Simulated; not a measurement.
# Zr2CN (R-3m): a series of runs, part 2 of 2

The steps go on from the part before.

## 5. Band structure, PBEsol

File input.yaml:

```yaml
crystal:
  lattice:
    - [1.644982798, 0.9497312612, 5.3726182906]
    - [-1.644982798, 0.9497312612, 5.3726182906]
    - [0.0, -1.8994625224, 5.3726182906]
  atoms:
    - { symbol: Zr, position: [0.25093274, 0.25093274, 0.25093274] }
    - { symbol: Zr, position: [0.74906726, 0.74906726, 0.74906726] }
    - { symbol: "N", position: [0.5, 0.5, 0.5] }
    - { symbol: C, position: [0.0, 0.0, 0.0] }
kpoints:
  mp_grid: { grid: [9, 9, 9] }
  band_path:
    path:
      - [0.0, 0.0, 0.0]
      - [0.5, 0.0, 0.0]
      - [0.5, 0.1874990153, -0.1874990153]
    npoints: 12
scf:
  occupations: { method: fermi_dirac, width: 0.05 }
hamiltonian:
  xc: pbesol
  pseudopotentials:
    kind: all_electron
    lapw: { basis_error: 0.002 }
    dirac_shells: { Zr: ["3p", "3d"] }
output:
  forces: true
  stress: true
  eigenvalues: true
```

Potentials or basis: all-electron LAPW, inner shells corrected to Dirac's equation.

Started as:

```sh
$ dft run input.yaml --threads 2 --pin off --max-ram 8192MiB --backend cpu --events-out ev --progress --plain --runs-dir out
```

Output:

```text
Warning: RAYON_NUM_THREADS=2 ignored (pool sized by the plan → 2); use --threads N
LAPW: plane waves up to 8.129 Å⁻¹, error target 2.0e-3 eV per atom; small_component_spin mean_spin; C in spheres of 1.050 Å, 6 of its electrons in bands, Dirac shells []; N in spheres of 1.068 Å, 7 of its electrons in bands, Dirac shells []; Zr in spheres of 1.268 Å, 30 of its electrons in bands, Dirac shells [2p, 3p, 3d] (how accurate: hamiltonian.pseudopotentials.lapw.basis_error, Limitations)
Engine: dft, aarch64-unknown-linux-gnu
Pseudopotentials: kind: all_electron
Pseudopotential: Zr, LAPW, valence charge 30, lapw/all_electron/scalar/gaussian/Zr, Koelling and Harmon's equation with Dirac's for 2p 3p 3d, gaussian nucleus
Pseudopotential: N, LAPW, valence charge 7, lapw/all_electron/scalar/gaussian/N, Koelling and Harmon's equation, gaussian nucleus
Pseudopotential: C, LAPW, valence charge 6, lapw/all_electron/scalar/gaussian/C, Koelling and Harmon's equation, gaussian nucleus
Functional definition: PBEsol
[... 52 lines left out ...]
  atom   3  N      0.00000000     0.00000000     0.00000000
  atom   4  C      0.00000000     0.00000000    -0.00000000
  max |Σ_I F_I| component: 3.16e-30 eV/Å
--- Stress (GPa, compression-positive) ---
       -5.972523       0.000000       0.000000
        0.000000      -5.972523      -0.000000
        0.000000       0.000000      -5.564500
  P = ⅓ Tr σ = -5.8365 GPa (-58.365 kbar)
--- Band table (eV; the first three rows and the last of 85) ---
  k-point 0: bands = ["-380.4047", "-380.4047", "-357.6539", "-293.5312", "-293.5312", "-293.5297", "-293.5297", "-293.5297", "-293.5297", "-245.7952", "-150.9799", "-150.9799", "-150.9786", "-150.9786", "-150.9786", "-150.9786", "-150.9725", "-150.9725", "-150.9725", "-150.9725", "-31.0816", "-30.9634", "-9.7656", "-8.8664", "-8.8664", "-8.7824", "-8.7799", "-8.7799", "2.9323", "7.7304", "11.1940", "13.2821", "13.2821", "16.7931", "16.9934", "16.9934", "17.9925", "17.9925", "17.9945", "19.8414", "19.8414", "21.4818", "21.4818", "21.9805"]
  k-point 1: bands = ["-380.4047", "-380.4047", "-357.6539", "-293.5312", "-293.5312", "-293.5297", "-293.5297", "-293.5297", "-293.5297", "-245.7952", "-150.9799", "-150.9799", "-150.9786", "-150.9786", "-150.9786", "-150.9786", "-150.9725", "-150.9725", "-150.9725", "-150.9725", "-31.0690", "-30.9579", "-9.7187", "-8.9488", "-8.8830", "-8.8795", "-8.8012", "-8.7956", "3.0533", "7.6422", "11.4921", "13.3884", "13.4443", "15.6926", "16.2289", "16.4401", "17.8729", "18.6785", "18.6972", "20.2233", "20.7056", "20.8995", "21.3613", "21.8743"]
  k-point 2: bands = ["-380.4047", "-380.4047", "-357.6539", "-293.5312", "-293.5312", "-293.5297", "-293.5297", "-293.5297", "-293.5297", "-245.7952", "-150.9799", "-150.9799", "-150.9786", "-150.9786", "-150.9786", "-150.9786", "-150.9725", "-150.9725", "-150.9725", "-150.9725", "-31.0358", "-30.9452", "-9.5900", "-9.1534", "-9.1203", "-8.9237", "-8.8557", "-8.8388", "3.2955", "7.5952", "12.1428", "13.3665", "13.6189", "14.4761", "15.3313", "15.8102", "17.6724", "19.7481", "19.7725", "20.1299", "21.0550", "21.2850", "21.3745", "22.4425"]
  k-point 84: bands = ["-380.4047", "-380.4047", "-357.6539", "-293.5312", "-293.5312", "-293.5297", "-293.5297", "-293.5297", "-293.5297", "-245.7952", "-150.9799", "-150.9799", "-150.9786", "-150.9786", "-150.9786", "-150.9786", "-150.9725", "-150.9725", "-150.9725", "-150.9725", "-31.0186", "-31.0091", "-9.3303", "-9.2756", "-8.9210", "-8.8743", "-8.8513", "-8.8102", "3.2707", "7.2472", "13.0804", "13.1737", "13.8128", "14.4403", "15.1964", "15.4320", "18.0079", "19.1725", "19.3361", "20.2281", "20.2447", "20.7230", "21.8949", "22.1027"]
```

bands.tsv:

```text
[... 33 lines left out ...]
1.835893	-398.235375	-398.235375	-375.484624	-311.361891	-311.361891	-311.360419	-311.360419	-311.360419	-311.360419	-263.625908	-168.810582	-168.810582	-168.809320	-168.809320	-168.809319	-168.809319	-168.803197	-168.803197	-168.803197	-168.803196	-48.766266	-48.765589	-27.353619	-27.329506	-27.089294	-27.076845	-26.818115	-26.815447	-14.262001	-9.847179	-5.277238	-5.127802	-4.279746	-3.506458	-3.478047	-2.941693	1.005011	1.450116	3.152578	3.397432	4.235874	4.273886	5.756048	6.817144
```

It took 31 s on 2 threads of Arm Neoverse V2, shared host; peak memory 0.61 GiB.

Results:

| Item | Value |
| --- | --- |
| Free energy | -198289.6926 eV |
| Pressure | -5.8 GPa |
| Largest force | 0.088 eV/Å |
| Band gap along the path | none (metal or under the smearing width) |

Forces in eV/Å, atoms in the order of the input:
```
Zr   0.000  0.000 -0.088
Zr   0.000  0.000  0.088
N    0.000  0.000  0.000
C    0.000  0.000  0.000
```

Stress tensor (GPa, compression positive):
```
-5.97  0.00  0.00
 0.00 -5.97  0.00
 0.00  0.00 -5.56
```

Levels at the corners of the path, in eV from the Fermi level:
```csv
point,band 33,band 34,band 35,band 36,band 37,band 38,band 39,band 40
Γ,-4.55,-1.04,-0.84,-0.84,0.16,0.16,0.16,2.01
L,-4.32,-4.00,-3.27,-2.53,-0.01,0.70,3.96,4.14
B1,-4.28,-3.51,-3.48,-2.94,1.01,1.45,3.15,3.40
```

## 6. Band structure, PBEsol

input.yaml, as its differences from that of step 5:

```diff
@@ -17,3 +17,3 @@
       - [0.5, 0.1874990153, -0.1874990153]
-    npoints: 12
+    npoints: 10
 scf:
@@ -22,6 +22,3 @@
   xc: pbesol
-  pseudopotentials:
-    kind: all_electron
-    lapw: { basis_error: 0.002 }
-    dirac_shells: { Zr: ["3p", "3d"] }
+  pseudopotentials: { kind: all_electron, lapw: { basis_error: 0.002 } }
 output:
```

Potentials or basis: all-electron LAPW, scalar-relativistic.

Started as:

```sh
$ dft run input.yaml --threads 2 --pin off --max-ram 8192MiB --backend cpu --events-out ev --progress --plain --runs-dir out
```

Output:

```text
Warning: RAYON_NUM_THREADS=2 ignored (pool sized by the plan → 2); use --threads N
LAPW: plane waves up to 8.130 Å⁻¹, error target 2.0e-3 eV per atom; small_component_spin mean_spin; C in spheres of 1.050 Å, 6 of its electrons in bands, Dirac shells []; N in spheres of 1.068 Å, 7 of its electrons in bands, Dirac shells []; Zr in spheres of 1.268 Å, 30 of its electrons in bands, Dirac shells [] (how accurate: hamiltonian.pseudopotentials.lapw.basis_error, Limitations)
Engine: dft, aarch64-unknown-linux-gnu
Pseudopotentials: kind: all_electron
Pseudopotential: Zr, LAPW, valence charge 30, lapw/all_electron/scalar/gaussian/Zr, Koelling and Harmon's equation, gaussian nucleus
Pseudopotential: N, LAPW, valence charge 7, lapw/all_electron/scalar/gaussian/N, Koelling and Harmon's equation, gaussian nucleus
Pseudopotential: C, LAPW, valence charge 6, lapw/all_electron/scalar/gaussian/C, Koelling and Harmon's equation, gaussian nucleus
Functional definition: PBEsol
  exchange = pbesol_x
[... 51 lines left out ...]
  atom   3  N     -0.00000000     0.00000000    -0.00000000
  atom   4  C      0.00000000     0.00000000     0.00000000
  max |Σ_I F_I| component: 1.05e-30 eV/Å
--- Stress (GPa, compression-positive) ---
       -5.981825       0.000000       0.000000
        0.000000      -5.981825      -0.000000
        0.000000       0.000000      -5.573931
  P = ⅓ Tr σ = -5.8459 GPa (-58.459 kbar)
--- Band table (eV; the first three rows and the last of 85) ---
  k-point 0: bands = ["-380.4404", "-380.4404", "-357.6545", "-293.5699", "-293.5699", "-293.5685", "-293.5685", "-293.5685", "-293.5685", "-245.7957", "-151.0036", "-151.0036", "-151.0023", "-151.0023", "-151.0023", "-151.0023", "-150.9962", "-150.9962", "-150.9962", "-150.9962", "-31.0840", "-30.9659", "-9.7679", "-8.8690", "-8.8690", "-8.7849", "-8.7825", "-8.7825", "2.9317", "7.7297", "11.1935", "13.2817", "13.2817", "16.7927", "16.9930", "16.9930", "17.9922", "17.9922", "17.9941", "19.8410", "19.8410", "21.4813", "21.4813", "21.9797"]
  k-point 1: bands = ["-380.4404", "-380.4404", "-357.6545", "-293.5699", "-293.5699", "-293.5685", "-293.5685", "-293.5685", "-293.5685", "-245.7957", "-151.0036", "-151.0036", "-151.0023", "-151.0023", "-151.0023", "-151.0023", "-150.9962", "-150.9962", "-150.9962", "-150.9962", "-31.0715", "-30.9604", "-9.7210", "-8.9513", "-8.8856", "-8.8820", "-8.8037", "-8.7982", "3.0527", "7.6415", "11.4916", "13.3880", "13.4439", "15.6922", "16.2285", "16.4397", "17.8725", "18.6781", "18.6969", "20.2229", "20.7051", "20.8990", "21.3608", "21.8738"]
  k-point 2: bands = ["-380.4404", "-380.4404", "-357.6545", "-293.5699", "-293.5699", "-293.5685", "-293.5685", "-293.5685", "-293.5685", "-245.7957", "-151.0036", "-151.0036", "-151.0023", "-151.0023", "-151.0023", "-151.0023", "-150.9962", "-150.9962", "-150.9962", "-150.9962", "-31.0383", "-30.9477", "-9.5923", "-9.1559", "-9.1228", "-8.9262", "-8.8582", "-8.8414", "3.2948", "7.5946", "12.1422", "13.3660", "13.6185", "14.4756", "15.3309", "15.8098", "17.6721", "19.7477", "19.7721", "20.1295", "21.0546", "21.2845", "21.3741", "22.4420"]
  k-point 84: bands = ["-380.4404", "-380.4404", "-357.6545", "-293.5699", "-293.5699", "-293.5685", "-293.5685", "-293.5685", "-293.5685", "-245.7957", "-151.0036", "-151.0036", "-151.0023", "-151.0023", "-151.0023", "-151.0023", "-150.9962", "-150.9962", "-150.9962", "-150.9962", "-31.0210", "-31.0116", "-9.3327", "-9.2780", "-8.9236", "-8.8769", "-8.8539", "-8.8128", "3.2700", "7.2466", "13.0800", "13.1733", "13.8125", "14.4399", "15.1960", "15.4316", "18.0075", "19.1722", "19.3357", "20.2277", "20.2443", "20.7226", "21.8944", "22.1023"]
```

bands.tsv:

```text
[... 29 lines left out ...]
1.835893	-398.270760	-398.270760	-375.484806	-311.400259	-311.400259	-311.398787	-311.398787	-311.398787	-311.398787	-263.626020	-168.833920	-168.833920	-168.832658	-168.832658	-168.832657	-168.832657	-168.826536	-168.826535	-168.826535	-168.826535	-48.768404	-48.767727	-27.355614	-27.331515	-27.091377	-27.078931	-26.820282	-26.817615	-14.262205	-9.847309	-5.277481	-5.128043	-4.279962	-3.506686	-3.478291	-2.941823	1.005004	1.450105	3.152520	3.397368	4.235763	4.273779	5.755783	6.816868
```

Wall time 28 s (2 threads of Arm Neoverse V2, shared host); peak memory 0.6 GiB.

Results:

- Free energy: -198266.9373 eV
- Pressure: -5.8 GPa
- Largest force: 0.088 eV/Å
- Band gap along the path: none (metal or under the smearing width)

Forces in eV/Å, atoms in the order of the input:
```
Zr   0.000  0.000 -0.088
Zr   0.000  0.000  0.088
N    0.000  0.000  0.000
C    0.000  0.000  0.000
```

Levels at the corners of the path, in eV from the Fermi level:
```tsv
point	band 33	band 34	band 35	band 36	band 37	band 38	band 39	band 40
Γ	-4.55	-1.04	-0.84	-0.84	0.16	0.16	0.16	2.01
L	-4.32	-4.00	-3.27	-2.53	-0.01	0.70	3.96	4.14
B1	-4.28	-3.51	-3.48	-2.94	1.00	1.45	3.15	3.40
```

## 7. Summary

```tsv
potentials or basis	cutoff (eV)	basis error allowed	pressure (GPa)	largest force (eV/Å)
all-electron LAPW, scalar-relativistic	252	0.002 eV/atom	-5.8	0.09
all-electron LAPW, non-relativistic	252	0.002 eV/atom	-4.3	0.17
all-electron PAW datasets made for the crystal	300	-	-5.8	0.09
all-electron LAPW, inner shells corrected to Dirac's equation	252	0.002 eV/atom	-5.8	0.09
```

Alike in all rows: task band structure; level PBEsol; no spin polarisation; cell as given; k mesh 9 × 9 × 9; smearing fermi-dirac 0.05 eV.

Caveats: relativity is left out, which matters for the heavier elements (some runs).

Compare energies only between runs with the same functional and basis.
